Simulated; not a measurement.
Least gaps of 7 solids at two levels of theory, each on its r2SCAN cell, computed with a plane-wave code; one solid is withheld. Hybrids mostly run on coarser meshes. The set is drawn from solids with one anion, without Pb, Bi, Tl or Hg, whose band edges agree at both levels. (Simulation; spin polarisation is off.)

```
          solid  HSE06 (eV)  PBE0 (eV)               edges, HSE06
   Cu2O (Pn-3m)        2.03       2.79                          Γ
 BaO (rocksalt)        3.32       4.05                          X
TiO2 (P4_2/mnm)        3.38       4.14                          Γ
ZnGa2O4 (Fd-3m)        4.40       5.11             K–Γ (0.28) → Γ
   LiTaO3 (R3c)        5.42       6.18  (0.146, 0.146, 0.177) → Γ
  HfO2 (P2_1/c)        5.69       6.45                     Γ → Y₂
```

Q: Fit a straight line y = a x + b, with x the HSE06 gap and y the PBE0 gap.

A: n = 6, Σx = 24.240, Σy = 28.720, Σx² = 107.680, Σxy = 125.783. Then a = (nΣxy − ΣxΣy)/(nΣx² − (Σx)²) = 1.000 and b = (Σy − aΣx)/n = +0.745 eV. The standard error of a is 0.008, and the residuals are Cu2O +0.02, BaO -0.02, TiO2 +0.01, ZnGa2O4 -0.04, LiTaO3 +0.01, HfO2 +0.01 eV.

Q: BaTiO3 (Pm-3m) has an HSE06 gap of 3.21 eV. Predict its PBE0 gap.

A: 1.000 × 3.21 + (0.745) = 3.96 eV; the run gives 3.95 eV. The miss, -0.01 eV, is within the scatter of the fitted rows (largest residual 0.04 eV).

Q: Is the correction a rigid shift, or does it grow with the gap?

A: The slope, 1.000 ± 0.008, can't be told from one, so these rows are served by a rigid shift of +0.75 eV. The row-by-row corrections run from +0.71 to +0.76 eV.

Spin-orbit coupling is left out, which matters wherever the heavy atoms make up the band edges.

Where an edge lies off the special points, it is a point of the mesh or the k point where a search put PBE's edge or least direct gap, reused for the other functionals, whose own edges may lie a little apart.

Coordinates of k points refer to the reciprocal vectors of the primitive cell of the runs.

The meshes of the hybrids are coarse, so their gaps aren't converged to the digits shown.

Timing: 33 of the runs behind this (inputs of 2 to 14 atoms) needed 1.2 s to 6.1 min of wall time each (median 32 s), on 2 to 4 threads of AMD EPYC 7R13 (Zen 3) or Arm Neoverse V1, plus one NVIDIA H100 GPU for 11 of the runs. Of these: PBE band structure (6 runs), 1.2 to 32 s each on 2 to 4 threads, plus one NVIDIA H100 GPU for one of the runs; HSE06 single point (6 runs), 50 s to 5.6 min each on 2 to 4 threads, plus one NVIDIA H100 GPU for 4 of the runs. Each time covers all that its run computed. The hosts were shared, and the program was a development build.
